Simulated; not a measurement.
Density of states of TlCl (Cmcm, a = 4.260 Å, b = 12.327 Å, c = 4.937 Å, α = 90.00°, β = 90.00°, γ = 90.00°), in states per eV and primitive cell, averaged over bins of 0.5 eV. The calculation used an electronic-structure code, DFT PBE+D3(BJ), scalar-relativistic, plane waves, PAW.

Settings: cutoff 420 eV, Γ-centred mesh 6×6×6 on the computed 4-atom cell, Gaussian smearing of 0.02 eV; no spin polarisation.

The cell is relaxed at this level. The states (both spins) are summed by tetrahedra on a 9×9×9 mesh at the self-consistent density. Energies are bin centres; the table starts no lower than −8 eV and ends at 6 eV, or lower where the solved bands end.

The gap is 2.44 eV at this level, with the zero inside it.

| E − E_F (eV) | total | Cl 3p | Tl 6p | Tl 6s | Cl 3s |
| --- | --- | --- | --- | --- | --- |
| -6.00 | 2.86 | 0.69 | 0.15 | 1.97 | 0.04 |
| -5.50 | 2.65 | 0.59 | 0.19 | 1.81 | 0.05 |
| -5.00 | 2.47 | 0.63 | 0.17 | 1.64 | 0.03 |
| -4.50 | 0.02 | 0.00 | 0.00 | 0.02 | 0.00 |
| -4.00 | 0.18 | 0.13 | 0.05 | 0.00 | 0.00 |
| -3.50 | 3.77 | 2.96 | 0.71 | 0.07 | 0.01 |
| -3.00 | 7.15 | 6.24 | 0.71 | 0.12 | 0.02 |
| -2.50 | 6.30 | 5.75 | 0.21 | 0.27 | 0.01 |
| -2.00 | 4.98 | 3.55 | 0.20 | 1.19 | 0.01 |
| -1.50 | 1.61 | 1.11 | 0.06 | 0.43 | 0.00 |
| -1.00 | 0.00 | 0.00 | 0.00 | 0.00 | 0.00 |
| -0.50 | 0.00 | 0.00 | 0.00 | 0.00 | 0.00 |
| 0.00 | 0.00 | 0.00 | 0.00 | 0.00 | 0.00 |
| 0.50 | 0.00 | 0.00 | 0.00 | 0.00 | 0.00 |
| 1.00 | 0.00 | 0.00 | 0.00 | 0.00 | 0.00 |
| 1.50 | 0.39 | 0.02 | 0.32 | 0.01 | 0.04 |
| 2.00 | 1.41 | 0.09 | 1.13 | 0.04 | 0.10 |
| 2.50 | 2.93 | 0.26 | 2.35 | 0.09 | 0.14 |
| 3.00 | 3.47 | 0.37 | 2.82 | 0.09 | 0.07 |
| 3.50 | 2.94 | 0.39 | 2.37 | 0.06 | 0.03 |
| 4.00 | 2.85 | 0.35 | 2.35 | 0.04 | 0.02 |
| 4.50 | 3.23 | 0.19 | 2.81 | 0.02 | 0.02 |
| 5.00 | 3.72 | 0.27 | 3.09 | 0.02 | 0.02 |
| 5.50 | 2.87 | 0.15 | 2.41 | 0.03 | 0.01 |

The columns after the total are the main Löwdin projections on the occupied valence shells of the potentials; 1 other is left out. The rest of the total lies in those, in shells that are empty in the free atom, which aren't projected, and between the atoms.

Spin-orbit coupling is left out, which matters for the bands of heavy elements. An atom lies near a switch of its D3 coefficient C6 between reference coordination numbers, so the dispersion energy changes steeply there and can make or shift the minimum.

This form isn't the usual stable structure of the compound.

Cost: 1 run of about 1 core-minutes, on Arm Neoverse V1 (shared hosts).